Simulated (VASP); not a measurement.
Here is a VASP 6.6.1 calculation.

INCAR

```
SYSTEM = Cu3Pd
  ALGO = Normal
  EDIFF = 1E-6
  ENCUT = 520
  GGA = PE
  ISIF = 2
  ISMEAR = 0
  LASPH = .True.
  LCHARG = .False.
  LREAL = .False.
  LWAVE = .False.
  NBANDS = 30
  NELM = 100
  PREC = Accurate
  SIGMA = 0.1
```

The input KPOINTS:

```
k-points
0
Gamma
  6 6 6
  0 0 0
```

POSCAR

```
Cu3Pd
1.0
    3.6900000000      0.0000000000      0.0000000000
    0.0000000000      3.6900000000      0.0000000000
    0.0000000000      0.0000000000      3.6900000000
Cu Pd
3 1
Direct
    0.0000000000      0.5000000000      0.5000000000
    0.5000000000      0.0000000000      0.5000000000
    0.5000000000      0.5000000000      0.0000000000
    0.0000000000      0.0000000000      0.0000000000
```

Potentials or basis: VASP PAW PBE potentials, release 64 (Cu, Pd).

Run with:

```console
$ cat potpaw_PBE.64/Cu/POTCAR potpaw_PBE.64/Pd/POTCAR > POTCAR
$ mpirun -np 1 vasp_std > vasp.out
```

Q: What does it give for the pressure?

A: 4.0 GPa.

Q: Predict the band gap on the k mesh.

A: None (metal or under the smearing width).

The PBE single point behind this (4 atoms in its input) took 24 s (wall time) on one MPI rank of Intel Xeon Platinum 8488C (Sapphire Rapids). The host was shared, so the time is rough.
